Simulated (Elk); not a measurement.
# Where the states of TbP lie

```cif
data_structure
_symmetry_space_group_name_H-M 'P 1'
_symmetry_Int_Tables_number 1
_cell_length_a 4.0280
_cell_length_b 4.0280
_cell_length_c 4.0280
_cell_angle_alpha 60.000
_cell_angle_beta 60.000
_cell_angle_gamma 60.000
_cell_volume 46.21
loop_
_atom_site_label
_atom_site_type_symbol
_atom_site_fract_x
_atom_site_fract_y
_atom_site_fract_z
_atom_site_occupancy
Tb1 Tb 0.50000 0.50000 0.50000 1
P1 P 0.00000 0.00000 0.00000 1
```

The runs use the primitive cell with vectors (0.000, 2.848, 2.848), (2.848, 0.000, 2.848), (2.848, 2.848, 0.000) Å, to which the k mesh refers.

The cell is the one relaxed in the Materials Project (mp-645), not relaxed further here; entries there can be hypothetical.

Where the f shell is localised, expect the real compound to differ from this run without U.

Runs of this kind can end on a higher state of the open shell or of the magnetic order, so this needn't be the ground state of the method.

No spin–orbit coupling, which matters for the heavy atoms here.

All numbers below come from DFT, PBE, all-electron APW+lo, Dirac cores, scalar-relativistic bands in Elk 11.2.3 with local patches.

Numerical set-up: a Γ-centred 9×9×9 k mesh, Fermi–Dirac smearing of 0.0816 eV, R·Kmax = 8 on the mean sphere radius, lmax = 10, spin-polarised from start moments Tb1 up, ending with a cell moment of 5.97 μB; local orbitals for empty d or f shells were added to the species files; no run of a second program bears this one out, and levels, gaps and moments can depend on Elk's basis and start.

(1) Which of the resolved shells contributes most within 0.3 eV of the Fermi level?

(2) Where is the centre of the filled Tb f states between -15 eV and the top of the filled states?

(3) Tabulate the density of states.

Results:

(1) Tb f, with 92 % of all states there; Tb d follows with 2 %.

(2) -3.60 eV from the Fermi level.

(3) States per eV and cell, averaged over 0.4 eV, from -9.8 to 5.9 eV, with energies (bin centres) from the Fermi level; empty bins are left out. The partial columns, the largest 3 alone, are parts inside the muffin-tin spheres by angular momentum, or the part between the spheres (interstitial), summed over atoms of an element and both spins.
```json
{"E (eV)": "-9.7", "spin-up": "0.24", "spin-down": "0.19", "Tb f": "0.00", "interstitial": "0.15", "Tb d": "0.00"}
{"E (eV)": "-9.3", "spin-up": "0.91", "spin-down": "0.71", "Tb f": "0.01", "interstitial": "0.51", "Tb d": "0.05"}
{"E (eV)": "-8.9", "spin-up": "1.18", "spin-down": "1.26", "Tb f": "0.02", "interstitial": "0.73", "Tb d": "0.07"}
{"E (eV)": "-8.5", "spin-up": "0.17", "spin-down": "0.38", "Tb f": "0.00", "interstitial": "0.16", "Tb d": "0.01"}
{"E (eV)": "-4.7", "spin-up": "0.24", "spin-down": "0.00", "Tb f": "0.23", "interstitial": "0.01", "Tb d": "0.00"}
{"E (eV)": "-4.3", "spin-up": "9.51", "spin-down": "0.00", "Tb f": "9.24", "interstitial": "0.17", "Tb d": "0.01"}
{"E (eV)": "-3.9", "spin-up": "5.97", "spin-down": "0.08", "Tb f": "5.72", "interstitial": "0.19", "Tb d": "0.02"}
{"E (eV)": "-3.5", "spin-up": "1.46", "spin-down": "0.33", "Tb f": "1.07", "interstitial": "0.39", "Tb d": "0.05"}
{"E (eV)": "-3.1", "spin-up": "2.27", "spin-down": "0.68", "Tb f": "1.58", "interstitial": "0.71", "Tb d": "0.11"}
{"E (eV)": "-2.7", "spin-up": "0.78", "spin-down": "0.76", "Tb f": "0.09", "interstitial": "0.73", "Tb d": "0.11"}
{"E (eV)": "-2.3", "spin-up": "0.60", "spin-down": "0.50", "Tb f": "0.03", "interstitial": "0.53", "Tb d": "0.09"}
{"E (eV)": "-2.0", "spin-up": "1.52", "spin-down": "1.13", "Tb f": "0.05", "interstitial": "1.18", "Tb d": "0.38"}
{"E (eV)": "-1.6", "spin-up": "1.68", "spin-down": "2.26", "Tb f": "0.15", "interstitial": "1.64", "Tb d": "0.59"}
{"E (eV)": "-1.2", "spin-up": "1.00", "spin-down": "1.49", "Tb f": "0.22", "interstitial": "0.98", "Tb d": "0.31"}
{"E (eV)": "-0.8", "spin-up": "0.59", "spin-down": "0.52", "Tb f": "0.15", "interstitial": "0.41", "Tb d": "0.12"}
{"E (eV)": "-0.4", "spin-up": "0.25", "spin-down": "0.94", "Tb f": "0.91", "interstitial": "0.13", "Tb d": "0.04"}
{"E (eV)": "0.0", "spin-up": "0.09", "spin-down": "3.88", "Tb f": "3.69", "interstitial": "0.16", "Tb d": "0.06"}
{"E (eV)": "0.4", "spin-up": "0.09", "spin-down": "6.67", "Tb f": "6.24", "interstitial": "0.29", "Tb d": "0.12"}
{"E (eV)": "0.7", "spin-up": "0.14", "spin-down": "5.61", "Tb f": "5.26", "interstitial": "0.26", "Tb d": "0.12"}
{"E (eV)": "1.1", "spin-up": "0.23", "spin-down": "1.16", "Tb f": "1.04", "interstitial": "0.15", "Tb d": "0.10"}
{"E (eV)": "1.5", "spin-up": "0.34", "spin-down": "0.21", "Tb f": "0.08", "interstitial": "0.22", "Tb d": "0.17"}
{"E (eV)": "1.9", "spin-up": "0.44", "spin-down": "0.31", "Tb f": "0.07", "interstitial": "0.30", "Tb d": "0.26"}
{"E (eV)": "2.3", "spin-up": "0.57", "spin-down": "0.40", "Tb f": "0.06", "interstitial": "0.40", "Tb d": "0.37"}
{"E (eV)": "2.7", "spin-up": "0.71", "spin-down": "0.48", "Tb f": "0.06", "interstitial": "0.48", "Tb d": "0.48"}
{"E (eV)": "3.1", "spin-up": "0.65", "spin-down": "0.64", "Tb f": "0.06", "interstitial": "0.50", "Tb d": "0.55"}
{"E (eV)": "3.4", "spin-up": "0.73", "spin-down": "0.66", "Tb f": "0.05", "interstitial": "0.51", "Tb d": "0.63"}
{"E (eV)": "3.8", "spin-up": "1.23", "spin-down": "0.58", "Tb f": "0.04", "interstitial": "0.62", "Tb d": "0.91"}
{"E (eV)": "4.2", "spin-up": "1.53", "spin-down": "0.78", "Tb f": "0.04", "interstitial": "0.74", "Tb d": "1.22"}
{"E (eV)": "4.6", "spin-up": "1.50", "spin-down": "1.28", "Tb f": "0.04", "interstitial": "0.86", "Tb d": "1.45"}
{"E (eV)": "5.0", "spin-up": "1.11", "spin-down": "1.44", "Tb f": "0.03", "interstitial": "0.75", "Tb d": "1.35"}
{"E (eV)": "5.4", "spin-up": "1.33", "spin-down": "1.45", "Tb f": "0.03", "interstitial": "0.79", "Tb d": "1.47"}
{"E (eV)": "5.8", "spin-up": "0.98", "spin-down": "1.03", "Tb f": "0.03", "interstitial": "0.61", "Tb d": "0.93"}
```

Run time: the Elk run behind this (2 atoms in its input) took 4.2 min of wall time on one thread of Arm Neoverse N1. Launch command: `OMP_NUM_THREADS=1 elk`. The host was shared, so the time is rough.
